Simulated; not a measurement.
# Gradients around a point defect in PbS with Te replacing S

Defect: Te replacing S, neutral cell, 54 atoms; a supercell of PbS (rock salt type, Fm-3m) built from a structure deposited in the COD, with the ions relaxed around the defect (PBE).

Space group Fm-3m (No. 225); a = 17.7945 Å.

| site | Wyckoff | site symmetry | x | y | z |
| --- | --- | --- | --- | --- | --- |
| Pb1 | 32f | .3m | 0.3334 | 0.8334 | 0.8334 |
| Pb2 | 24e | 4m.m | 0.5000 | 0.0000 | 0.8255 |
| Pb6 | 48h | m.m2 | 0.8332 | 0.1668 | 0.0000 |
| Pb27 | 4a | m-3m | 0.0000 | 0.5000 | 0.5000 |
| Te | 4b | m-3m | 0.5000 | 0.0000 | 0.0000 |
| S29 | 48i | m.m2 | 0.6670 | 0.1670 | 0.0000 |
| S32 | 32f | .3m | 0.8333 | 0.1667 | 0.1667 |
| S42 | 24e | 4m.m | 0.0000 | 0.5000 | 0.3364 |

One atom of each set is listed; the run and its k-mesh use a cell of 54 atoms with edges of 12.58, 12.58, 12.58 Å.

Method: Kohn–Sham DFT, PBE, plane waves and PAW, scalar-relativistic, 420 eV cutoff, Γ-centred 2×2×2 k-points, Fermi–Dirac smearing 0.01 eV.

C_Q = eQV_zz/h, which is 24.18 MHz for Q = 1 b and V_zz = 10²¹ V/m²; η = (V_xx − V_yy)/V_zz.

Moments used: Q(33S) = -69.40 mb. A dash for C_Q marks nuclei without such a moment.

**Question.** List the sites by distance from the defect with their parameters.

**Answer.** The run is not spin-polarised.

```csv
site,atoms alike,distance (Å),to the next image (Å),V_zz (10²¹ V/m²),η,C_Q (MHz)
Te,1,0.00,12.58,0.00,–,–
Pb2,6,3.10,10.62,-14.60,0.00,–
S29,12,4.20,8.38,0.81,0.90,-1.35
Pb1,8,5.13,8.90,0.22,0.00,–
S42,6,5.99,9.36,0.10,0.00,-0.170
Pb6,12,6.63,6.63,-0.64,0.12,–
S32,8,7.26,7.26,-0.11,0.00,0.190
Pb27,1,8.90,8.90,0.00,–,–
```

In the pure host every site is cubic and has no gradient, so all of these come from the defect and its images.

The impurity has 6 Pb at 3.10 Å.

The defect repeats with the cell of 54 atoms, so it feels its images. Pb6, S32 and Pb27 lie about as near to a second image as to the first, so V_zz and η there (zeros too) aren't those beside a lone defect. The relaxation keeps the site symmetry m-3m of the start, so the impurity can't leave its site; a start off the site could end lower. Spin–orbit coupling is left out, which by the program's warning shifts gradients at and beside heavy atoms such as Pb by some per cent, and by up to a factor of two. With a gap of 0.3 eV on this mesh, small gradients can still move by 0.1 × 10²¹ V/m² or more as the k-mesh gets denser. Where η is near 1 the sign of V_zz means little.

A run of the calculation behind this (54 atoms in its input) took 2.4 min (wall time) on 4 threads of Arm Neoverse V2, with a peak memory of 6.9 GiB. Command: `dft run input.yaml --threads 4 --pin off --max-ram 8192MiB --backend cpu --events-out ev --progress --plain --runs-dir out`. The machine was shared, so the time is rough. The program was a development build.
